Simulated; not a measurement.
## Cu2O (Cuprite): equation of state with PBE

**Measured values to compare with.**

“Phonons, Nature of Bonding and Their Relation to Anomalous Thermal Expansion Behavior of M2O (M=Au, Ag, Cu)”, 2013, arxiv:1311.4701 quotes, for a bulk crystal of Cu2O: bulk modulus 112 GPa.

Cu2O (Cuprite):

```
Cu O
1.0
     4.26000    0.00000    0.00000
     0.00000    4.26000    0.00000
     0.00000    0.00000    4.26000
Cu O
4 2
Cartesian
  3.1950 1.0650 3.1950
  3.1950 3.1950 1.0650
  1.0650 3.1950 3.1950
  1.0650 1.0650 1.0650
  2.1300 2.1300 2.1300
  0.0000 0.0000 0.0000
```

- Program: an electronic-structure code
- Task: equation of state
- Functional: PBE
- Potentials or basis: built-in PAW large core
- Cutoff: 420 eV
- Density cutoff: 1680 eV
- k mesh: 6 × 6 × 6
- Occupations: fermi-dirac, width 0.05 eV
- Spin: no spin polarisation

```json
{
 "Equilibrium volume": "13.24 Å³/atom",
 "Bulk modulus": "111 GPa",
 "Pressure derivative of the bulk modulus": "4.8"
}
```

Energy against volume, from the lowest point:
| volume (Å³/atom) | energy (meV/atom) |
| --- | --- |
| 12.112 | 39.25 |
| 12.369 | 22.32 |
| 12.627 | 10.49 |
| 12.885 | 3.19 |
| 13.142 | 0.00 |
| 13.400 | 0.44 |
| 13.658 | 4.09 |

All runs of the series together: 15 s on 2 threads of Intel(R) Xeon(R) CPU @ 2.60GHz (Ice Lake), on a shared host.

Against the measured bulk modulus of Cu2O, 112 GPa (quoted in “Phonons, Nature of Bonding and Their Relation to Anomalous Thermal Expansion Behavior of M2O (M=Au, Ag, Cu)”, 2013, arxiv:1311.4701), the calculated 111 GPa is off by -0.7 %. The fit is for a static lattice scaled at fixed shape and fixed fractional positions.

Caveat: this set keeps more shells in the core, which shifts pressures and gaps; the run has no spin polarisation. PBE usually gives volumes a little too large and moduli too small.
